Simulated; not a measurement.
**VFe: magnetic states**

One table from this session's results is given with a row withheld; the runs are named, their logs left out.

Computed with an electronic-structure code (DFT PBE, scalar-relativistic, plane waves, PAW, unless a step's input says otherwise).

### Starting point

Symmetry: Pm-3m, No. 221, cubic system. The conventional cell has a = 2.910 Å, b = 2.910 Å, c = 2.910 Å, α = 90.00°, β = 90.00°, γ = 90.00°. V (site symmetry m-3m) has 8 Fe at 2.52 Å as nearest neighbours. Fe (site symmetry m-3m) is surrounded by 8 V at 2.52 Å.

As a file:

```cif
data_structure
_symmetry_space_group_name_H-M 'P 1'
_symmetry_Int_Tables_number 1
_cell_length_a 2.9100
_cell_length_b 2.9100
_cell_length_c 2.9100
_cell_angle_alpha 90.000
_cell_angle_beta 90.000
_cell_angle_gamma 90.000
_cell_volume 24.64
loop_
_atom_site_label
_atom_site_type_symbol
_atom_site_fract_x
_atom_site_fract_y
_atom_site_fract_z
_atom_site_occupancy
V1 V 0.50000 0.50000 0.50000 1
Fe1 Fe 0.00000 0.00000 0.00000 1
```

Source of the structure: the Crystallography Open Database. It is taken as it stands there.

Set-up of the first run:

Contents of input.yaml:

```yaml
crystal:
  lattice:
    - [2.91, 0.0, 0.0]
    - [0.0, 2.91, 0.0]
    - [0.0, 0.0, 2.91]
  atoms:
    - { symbol: V, position: [0.5, 0.5, 0.5], spin: 2.0 }
    - { symbol: Fe, position: [0.0, 0.0, 0.0], spin: 4.0 }
basis:
  ecutwfc: 420
kpoints:
  mp_grid: { grid: [6, 6, 6] }
hamiltonian:
  xc: pbe
scf:
  occupations: { method: gaussian, width: 0.1 }
output:
  forces: true
  stress: true
  eigenvalues: true
  populations: true
magnetization:
  spin_polarized: true
```

Steps of the session up to this table: Probe: one point at the start; The base run; Start: no spin polarisation; Magnetic start: ferromagnetic; Start: large parallel starting moments; Magnetic start: ferrimagnetic in the cell, signs +-; Start: antiferromagnetic, doubled cell, propagation vector (0, 0, 1/2); Magnetic start: antiferromagnetic, doubled cell, propagation vector (0, 1/2, 1/2); Magnetic start: antiferromagnetic, doubled cell, propagation vector (1/2, 1/2, 1/2); Start: small parallel starting moments.

One of the session's tables, all rows but one given; the rest of the session is left out.

It belongs to the step «Which state is lowest». 

```
                                                              start  energy above the lowest (meV/atom)  pressure (GPa)
                                                      ferromagnetic                                0.00            -5.5
                                    large parallel starting moments                                0.00            -5.5
                                ferrimagnetic in the cell, signs +-                                0.00            -5.5
                                    small parallel starting moments                                0.00            -5.5
    antiferromagnetic, doubled cell, propagation vector (0, 0, 1/2)                                11.1            -6.6
  antiferromagnetic, doubled cell, propagation vector (0, 1/2, 1/2)                                   ?               ?
antiferromagnetic, doubled cell, propagation vector (1/2, 1/2, 1/2)                                36.5            -7.3
                                                            no spin                                63.0           -10.0
```

Estimate the missing values for antiferromagnetic, doubled cell, propagation vector (0, 1/2, 1/2).

**Answer.** energy above the lowest (meV/atom): 21.4; pressure (GPa): -6.6. In the column «energy above the lowest (meV/atom)» it lies between antiferromagnetic, doubled cell, propagation vector (0, 0, 1/2) (11.1) and antiferromagnetic, doubled cell, propagation vector (1/2, 1/2, 1/2) (36.5).

Caveats from the session: Only these starts were tried, so a lower state is not ruled out. Warnings in the runs' records: seeded moment not kept.

Timing: 10 of the runs behind this (PBE single point; inputs of 2 to 4 atoms) needed 1.3 to 31 s of wall time each (median 8.3 s), on 2 threads (processor not recorded). The program was a development build.
